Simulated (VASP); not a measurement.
# AlPt (P2_13) in VASP: a series of runs

One crystal, AlPt, is run at these levels: PBE; tasks: single point, relaxation of cell and atoms.

Program: VASP 6.6.1. These are calculated values, not measurements. Logs are shortened: lines on timing, memory, paths and dates and some standing lists are left out, and cuts for length are marked.

## (1) The structure

Symmetry: P2_13, No. 198, cubic system. Conventional cell: a = 4.879 Å, b = 4.879 Å, c = 4.879 Å, α = 90.00°, β = 90.00°, γ = 90.00°. Al (site symmetry 3) has 7 Pt at 2.60 to 2.63 Å as nearest neighbours. Pt (site symmetry 3) has 7 Al at 2.60 to 2.63 Å as nearest neighbours.

The cell is a database's computed one.

## (2) Single point, PBE

Input file INCAR:

```
PREC     = Accurate       # precision mode
ENCUT    = 520            # plane-wave cutoff, eV
EDIFF    = 1E-6           # SCF threshold, eV
ISMEAR   = 0              # smearing method
SIGMA    = 0.1            # smearing width, eV
LREAL    = False          # projectors in reciprocal space
LASPH    = True           # aspherical terms in the spheres
NELM     = 100            # most SCF steps
ALGO     = Normal         # electronic algorithm
ISIF     = 2              # what is computed and relaxed
LWAVE    = False          # write WAVECAR
LCHARG   = False          # write CHGCAR
GGA      = PE             # functional
NBANDS   = 36             # bands
```

Input file KPOINTS:

```
Automatic mesh
0
Gamma
  4 4 4
```

Input file POSCAR:

```
AlPt
1.0
    4.8789320700      0.0000000000      0.0000000000
    0.0000000000      4.8789320700      0.0000000000
    0.0000000000      0.0000000000      4.8789320700
Al Pt
4 4
Direct
    0.8440321000      0.8440321000      0.8440321000
    0.6559679000      0.1559679000      0.3440321000
    0.3440321000      0.6559679000      0.1559679000
    0.1559679000      0.3440321000      0.6559679000
    0.1550630600      0.1550630600      0.1550630600
    0.3449369400      0.8449369400      0.6550630600
    0.6550630600      0.3449369400      0.8449369400
    0.8449369400      0.6550630600      0.3449369400
```

Potentials or basis: VASP PAW PBE potentials, release 64 (Al, Pt).

On the command line:

```sh
cat potpaw_PBE.64/Al/POTCAR potpaw_PBE.64/Pt/POTCAR > POTCAR
mpirun -np 1 vasp_std > vasp.out
```

OUTCAR:

```text
PREC = Accurate
   ENCUT = 520
   EDIFF = 1E-6
   ISMEAR = 0
   LREAL = False
   LASPH = True
   NELM = 100
   ISIF = 2
   GGA = PE

 ion  position               nearest neighbor table
   1  0.844  0.844  0.844-   6 2.60   7 2.60   8 2.60   6 2.61   7 2.61   8 2.61   5 2.63   3 3.02
                             4 3.02   2 3.02   2 3.02   4 3.02   3 3.02
   2  0.656  0.156  0.344-   5 2.60   7 2.60   8 2.60   7 2.61   8 2.61   5 2.61   6 2.63   1 3.02
                             1 3.02   3 3.02   3 3.02   4 3.02   4 3.02
   3  0.344  0.656  0.156-   5 2.60   6 2.60   8 2.60   8 2.61   6 2.61   5 2.61   7 2.63   1 3.02
                             4 3.02   2 3.02   2 3.02   4 3.02   1 3.02
   4  0.156  0.344  0.656-   5 2.60   6 2.60   7 2.60   6 2.61   5 2.61   7 2.61   8 2.63   1 3.02
                             3 3.02   2 3.02   1 3.02   2 3.02   3 3.02
   5  0.155  0.155  0.155-   2 2.60   3 2.60   4 2.60   2 2.61   3 2.61   4 2.61   1 2.63   6 3.02
                             7 3.02   8 3.02   6 3.02   8 3.02   7 3.02
   6  0.345  0.845  0.655-   1 2.60   3 2.60   4 2.60   3 2.61   4 2.61   1 2.61   2 2.63   8 3.02
                             5 3.02   5 3.02   7 3.02   7 3.02   8 3.02
   7  0.655  0.345  0.845-   1 2.60   2 2.60   4 2.60   4 2.61   2 2.61   1 2.61   3 2.63   8 3.02
                             5 3.02   8 3.02   6 3.02   6 3.02   5 3.02
   8  0.845  0.655  0.345-   1 2.60   2 2.60   3 2.60   2 2.61   1 2.61   3 2.61   4 2.63   7 3.02
                             5 3.02   7 3.02   5 3.02   6 3.02   6 3.02

  LATTYP: Found a simple cubic cell.
 ALAT       =     4.8789320700

  Lattice vectors:

 A1 = (   4.8789320700,   0.0000000000,   0.0000000000)
 A2 = (   0.0000000000,   4.8789320700,   0.0000000000)
 A3 = (   0.0000000000,   0.0000000000,   4.8789320700)

Analysis of symmetry for initial positions (statically):
=====================================================================
 Subroutine PRICEL returns:
 Original cell was already a primitive cell.

 Routine SETGRP: Setting up the symmetry group for a
 simple cubic supercell.

 Subroutine GETGRP returns: Found 12 space group operations
 (whereof  3 operations were pure point group operations)
 out of a pool of 48 trial point group operations.

The static configuration has the point symmetry C_3 .
 The point group associated with its full space group is T   .

Analysis of symmetry for dynamics (positions and initial velocities):
=====================================================================
 Subroutine PRICEL returns:
 Original cell was already a primitive cell.

 Routine SETGRP: Setting up the symmetry group for a
 simple cubic supercell.

 Subroutine GETGRP returns: Found 12 space group operations
 (whereof  3 operations were pure point group operations)
 out of a pool of 48 trial point group operations.

The dynamic configuration has the point symmetry C_3 .
 The point group associated with its full space group is T   .

 Subroutine INISYM returns: Found 12 space group operations
 (whereof  3 operations are pure point group operations),
 and found     1 'primitive' translations

----------------------------------------------------------------------------------------

                                     Primitive cell

  volume of cell :     116.1380

  direct lattice vectors                    reciprocal lattice vectors
     4.878932070  0.000000000  0.000000000     0.204962886  0.000000000  0.000000000
     0.000000000  4.878932070  0.000000000     0.000000000  0.204962886  0.000000000
     0.000000000  0.000000000  4.878932070     0.000000000  0.000000000  0.204962886

  length of vectors
     4.878932070  4.878932070  4.878932070     0.204962886  0.204962886  0.204962886

  position of ions in fractional coordinates (direct lattice)
     0.844032100  0.844032100  0.844032100
     0.655967900  0.155967900  0.344032100
     0.344032100  0.655967900  0.155967900
     0.155967900  0.344032100  0.655967900
     0.155063060  0.155063060  0.155063060
     0.344936940  0.844936940  0.655063060
     0.655063060  0.344936940  0.844936940
     0.844936940  0.655063060  0.344936940

  ion indices of the primitive-cell ions
   primitive index   ion index
                 1           1
                 2           2
                 3           3
                 4           4
                 5           5
                 6           6
                 7           7
                 8           8

----------------------------------------------------------------------------------------

 KPOINTS: Automatic mesh

Automatic generation of k-mesh.
 Grid dimensions read from file:
 generate k-points for:    4    4    4

 Generating k-lattice:

  Cartesian coordinates                     Fractional coordinates (reciprocal lattice)
     0.051240722  0.000000000  0.000000000     0.250000000  0.000000000  0.000000000
     0.000000000  0.051240722  0.000000000     0.000000000  0.250000000  0.000000000
     0.000000000  0.000000000  0.051240722     0.000000000  0.000000000  0.250000000

  Length of vectors
     0.051240722  0.051240722  0.051240722

  Shift w.r.t. Gamma in fractional coordinates (k-lattice)
     0.000000000  0.000000000  0.000000000

 Subroutine IBZKPT returns following result:
 ===========================================

 Found     11 irreducible k-points:

 Following reciprocal coordinates:
            Coordinates               Weight
  0.000000  0.000000  0.000000      1.000000
  0.250000  0.000000  0.000000      6.000000
  0.500000  0.000000  0.000000      3.000000
  0.250000  0.250000  0.000000     12.000000
  0.500000  0.250000  0.000000      6.000000
 -0.250000  0.500000  0.000000      6.000000
  0.500000  0.500000  0.000000      3.000000
  0.250000  0.250000  0.250000      8.000000
  0.500000  0.250000  0.250000     12.000000
  0.500000  0.500000  0.250000      6.000000
  0.500000  0.500000  0.500000      1.000000
   k-points           NKPTS =     11   k-points in BZ     NKDIM =     11   number of bands    NBANDS=     36
   number of dos      NEDOS =    301   number of ions     NIONS =      8
   total plane-waves  NPLWV =  46656
   dimension x,y,z NGX =    36 NGY =   36 NGZ =   36
   dimension x,y,z NGXF=    72 NGYF=   72 NGZF=   72
   ions per type =               4   4
   NGX,Y,Z   is equivalent  to a cutoff of  12.27, 12.27, 12.27 a.u.
   NGXF,Y,Z  is equivalent  to a cutoff of  24.53, 24.53, 24.53 a.u.
 SYSTEM =  unknown system
   PREC   = accura    normal or accurate (medium, high low for compatibility)
   ISTART =      0    job   : 0-new  1-cont  2-samecut
   ICHARG =      2    charge: 1-file 2-atom 10-const
   ISPIN  =      1    spin polarized calculation?
   LNONCOLLINEAR =      F non collinear calculations
   LSORBIT =      F    spin-orbit coupling
   LASPH  =      T    aspherical Exc in radial PAW
   ENCUT  =  520.0 eV  38.22 Ry    6.18 a.u.   9.07  9.07  9.07*2*pi/ulx,y,z
   NELM   =    100;   NELMIN=  2; NELMDL= -5     # of ELM steps
   EDIFF  = 0.1E-05   stopping-criterion for ELM
   LREAL  =      F    real-space projection
   EDIFFG = 0.1E-04   stopping-criterion for IOM
   NSW    =      0    number of steps for IOM
   IBRION =     -1    ionic relax: 0-MD 1-quasi-New 2-CG
   NFREE  =      0    steps in history (QN), initial steepest desc. (CG)
   ISIF   =      2    stress and relaxation
   ISYM   =      2    0-nonsym 1-usesym 2-fastsym
   POTIM  = 0.5000    time-step for ionic-motion
   TEBEG  =    0.0;   TEEND  =   0.0 temperature during run
   PSTRESS=    0.0 pullay stress
   NELECT =      52.0000    total number of electrons
   NUPDOWN=      -1.0000    fix difference up-down
   EMIN   =  10.00;   EMAX   =-10.00  energy-range for DOS
   EFERMI =   0.00;   METHOD = LEGACY
   ISMEAR =     0;   SIGMA  =   0.10  broadening in eV -4-tet -1-fermi 0-gaus
   EFERMI_NEDOS =   21; number of points for ismear=-14 and -15
   IALGO  =     38    algorithm
   IMIX   =      4    mixing-type and parameters
     AMIX     =   0.40;   BMIX     =  1.00
     AMIX_MAG =   1.60;   BMIX_MAG =  1.00
  volume/ion in A,a.u.               =      14.52        97.97
  Fermi-wavevector in a.u.,A,eV,Ry     =   1.252423  2.366737 21.341614  1.568564
  Thomas-Fermi vector in A             =   2.386324
   LORBIT       =      0    0 simple, 1 ext, 2 COOP (PROOUT), +10 PAW based schemes
   GGA     = PE    functional components
   LHFCALC =     F    Hartree Fock is set to
   AEXX    =    0.0000 exact exchange contribution
   IVDW    =     0    specifies the selected vdW correction
   LEPSILON=     F    determine dielectric tensor
   LRPA    =     F    only Hartree local field effects (RPA)
 non-spin polarized calculation
 Gauss-broadening in eV      SIGMA  =   0.10
  energy-cutoff  :      520.00
  volume of cell :      116.14
 maximum number of plane-waves:      3178
   NGX = 19   NGY = 19   NGZ = 19

 number of electron      51.9999994 magnetization

 Free energy of the ion-electron system (eV)
  ---------------------------------------------------
  ext. energy  EPLUGINS =         0.00000000
  ---------------------------------------------------
  free energy    TOTEN  =       -47.71052887 eV

  energy without entropy =      -47.70120633  energy(sigma->0) =      -47.70586760

 E-fermi :  10.7628     XC(G=0): -12.1635

 val. band max:       10.2970870777   @ k =   0.0000   0.0000   0.0000
 cond. band min:      10.8161939935   @ k =   0.5000   0.5000   0.2500
 fundamental gap:      0.5191069158
 Fermi energy:        10.7627529465

 k-point     1 :       0.0000    0.0000    0.0000
  band No.  band energies     occupation
      1      -0.6852      2.00000
      2       3.6095      2.00000
      3       3.6095      2.00000
      4       3.6095      2.00000
      5       5.0908      2.00000
      6       5.0908      2.00000
[... 28 lines left out ...]
     35      15.6347      0.00000
     36      15.6347      0.00000

 k-point     2 :       0.2500    0.0000    0.0000
  band No.  band energies     occupation
      1      -0.2310      2.00000
      2       2.7000      2.00000
      3       3.7005      2.00000
      4       3.8077      2.00000
      5       4.7144      2.00000
      6       4.9371      2.00000
[... 28 lines left out ...]
     35      15.9614      0.00000
     36      17.2084      0.00000

 k-point     3 :       0.5000    0.0000    0.0000
  band No.  band energies     occupation
      1       1.0424      2.00000
      2       1.0424      2.00000
      3       3.8117      2.00000
      4       3.8117      2.00000
      5       4.6700      2.00000
      6       4.6700      2.00000
[... 28 lines left out ...]
     35      16.5612      0.00000
     36      16.5612      0.00000
[... 235 lines left out ...]
 k-point    10 :       0.5000    0.5000    0.2500
  band No.  band energies     occupation
      1       2.7022      2.00000
      2       2.7022      2.00000
      3       2.8090      2.00000
      4       2.8090      2.00000
      5       4.5549      2.00000
      6       4.5549      2.00000
[... 28 lines left out ...]
     35      17.8597      0.00000
     36      17.8664      0.00000

 k-point    11 :       0.5000    0.5000    0.5000
  band No.  band energies     occupation
      1       3.1607      2.00000
      2       3.1607      2.00000
      3       3.1607      2.00000
      4       3.1607      2.00000
      5       4.4862      2.00000
      6       4.4862      2.00000
[... 28 lines left out ...]
     35      17.6611      0.00000
     36      17.6611      0.00000

------------------------ aborting loop because EDIFF is reached ----------------------------------------

  FORCE on cell =-STRESS in cart. coord.  units (eV):
  Direction    XX          YY          ZZ          XY          YZ          ZX
  --------------------------------------------------------------------------------------
  -------------------------------------------------------------------------------------
  Total        3.1809337      3.1809337      3.1809337     -0.0000000      0.0000000      0.0000000
  in kB       43.8824525     43.8824525     43.8824525     -0.0000000      0.0000000      0.0000000
  external PRESSURE =      43.8824525 kB  Pullay stress =       0.0000000 kB

 VOLUME and BASIS-vectors are now :
 -----------------------------------------------------------------------------
  energy-cutoff  :      520.00
  volume of cell :      116.14
      direct lattice vectors                 reciprocal lattice vectors
     4.878932070  0.000000000  0.000000000     0.204962886  0.000000000  0.000000000
     0.000000000  4.878932070  0.000000000     0.000000000  0.204962886  0.000000000
     0.000000000  0.000000000  4.878932070     0.000000000  0.000000000  0.204962886

 POSITION                                       TOTAL-FORCE (eV/Angst)
 -----------------------------------------------------------------------------------
      4.11798      4.11798      4.11798         0.018801      0.018801      0.018801
      3.20042      0.76096      1.67851        -0.018801     -0.018801      0.018801
      1.67851      3.20042      0.76096         0.018801     -0.018801     -0.018801
      0.76096      1.67851      3.20042        -0.018801      0.018801     -0.018801
      0.75654      0.75654      0.75654         0.000966      0.000966      0.000966
      1.68292      4.12239      3.19601        -0.000966     -0.000966      0.000966
      3.19601      1.68292      4.12239         0.000966     -0.000966     -0.000966
      4.12239      3.19601      1.68292        -0.000966      0.000966     -0.000966
 -----------------------------------------------------------------------------------
    total drift:                                0.000000      0.000000      0.000000

  FREE ENERGIE OF THE ION-ELECTRON SYSTEM (eV)
  ---------------------------------------------------
  free  energy   TOTEN  =       -47.7105288697 eV

  energy  without entropy=      -47.7012063290  energy(sigma->0) =      -47.70586760
```

Wall time 42 s (1 thread of Intel Xeon Platinum 8488C (Sapphire Rapids), shared host); peak memory 0.21 GiB.

What came out:

```yaml
Free_energy: -47.7105 eV
Pressure: 4.4 GPa
Largest_force: 0.033 eV/Å
Band_gap_on_the_k_mesh: none (metal or under the smearing width)
```

Forces on the atoms (eV/Å):
```
Al   0.019  0.019  0.019
Al  -0.019 -0.019  0.019
Al   0.019 -0.019 -0.019
Al  -0.019  0.019 -0.019
Pt   0.001  0.001  0.001
Pt  -0.001 -0.001  0.001
Pt   0.001 -0.001 -0.001
Pt  -0.001  0.001 -0.001
```

Spin-orbit coupling is left out, which matters for the levels of Pt.

## (3) Single point, PBE

This run uses another cell than the first one, of 14.85 Å³/atom, 1.023 times its volume.

Input file INCAR:

```
  ALGO = Fast
  EDIFF = 1E-6
  ENCUT = 520
  GGA = PE
  ISIF = 2
  ISMEAR = 0
  LASPH = T
  LCHARG = T
  LELF = T
  LREAL = F
  LVHAR = T
  LWAVE = F
  NBANDS = 36
  NELM = 100
  PREC = Accurate
  SIGMA = 0.1
```

Input file KPOINTS:

```
k-points
0
Gamma
  8 8 8
```

Input file POSCAR:

```
AlPt
1.0
    4.9162693466      0.0000000000      0.0000000000
    0.0000000000      4.9162693466      0.0000000000
    0.0000000000      0.0000000000      4.9162693466
Al Pt
4 4
Direct
    0.8440377096      0.8440377096      0.8440377096
    0.6559622904      0.1559622904      0.3440377096
    0.3440377096      0.6559622904      0.1559622904
    0.1559622904      0.3440377096      0.6559622904
    0.1548771014      0.1548771014      0.1548771014
    0.3451228986      0.8451228986      0.6548771014
    0.6548771014      0.3451228986      0.8451228986
    0.8451228986      0.6548771014      0.3451228986
```

Potentials or basis: VASP PAW PBE potentials, release 64 (Al, Pt).

On the command line:

```sh
cat potpaw_PBE.64/Al/POTCAR potpaw_PBE.64/Pt/POTCAR > POTCAR
mpirun -np 1 vasp_std > vasp.out
```

It took 77 s on 1 thread of Intel Xeon 6975P-C (Granite Rapids), shared host; peak memory 0.33 GiB.

The run converged. Its results:

| Quantity | Value |
| --- | --- |
| Free energy | -47.6883 eV |
| Pressure | -0.2 GPa |
| Band gap on the k mesh | none (metal or under the smearing width) |

Forces on the atoms (eV/Å):
```
Al   0.000  0.000  0.000
Al   0.000  0.000  0.000
Al   0.000  0.000  0.000
Al   0.000  0.000  0.000
Pt  -0.002 -0.002 -0.002
Pt   0.002  0.002 -0.002
Pt  -0.002  0.002  0.002
Pt   0.002 -0.002  0.002
```

Levels at points of the mesh, in eV from the Fermi level:
| k point | band 22 | band 23 | band 24 | band 25 | band 26 | band 27 | band 28 | band 29 | band 30 | band 31 |
| --- | --- | --- | --- | --- | --- | --- | --- | --- | --- | --- |
| (0.00, 0.00, 0.00) | -1.68 | -1.68 | -1.68 | -0.21 | -0.21 | -0.21 | 4.10 | 4.10 | 4.10 | 4.29 |
| (0.50, 0.00, 0.00) | -2.24 | -1.46 | -1.46 | -0.64 | -0.64 | 1.20 | 1.20 | 2.61 | 2.61 | 4.44 |
| (0.50, 0.50, 0.00) | -2.32 | -2.13 | -2.13 | 0.38 | 0.38 | 1.27 | 1.27 | 2.73 | 2.73 | 3.13 |
| (0.50, 0.50, 0.50) | -2.41 | -2.41 | -2.41 | -0.79 | -0.79 | -0.79 | -0.79 | 6.43 | 6.43 | 6.43 |

Spin-orbit coupling is left out, which matters for the levels of Pt.

(Part 1 of 2 ends here.)
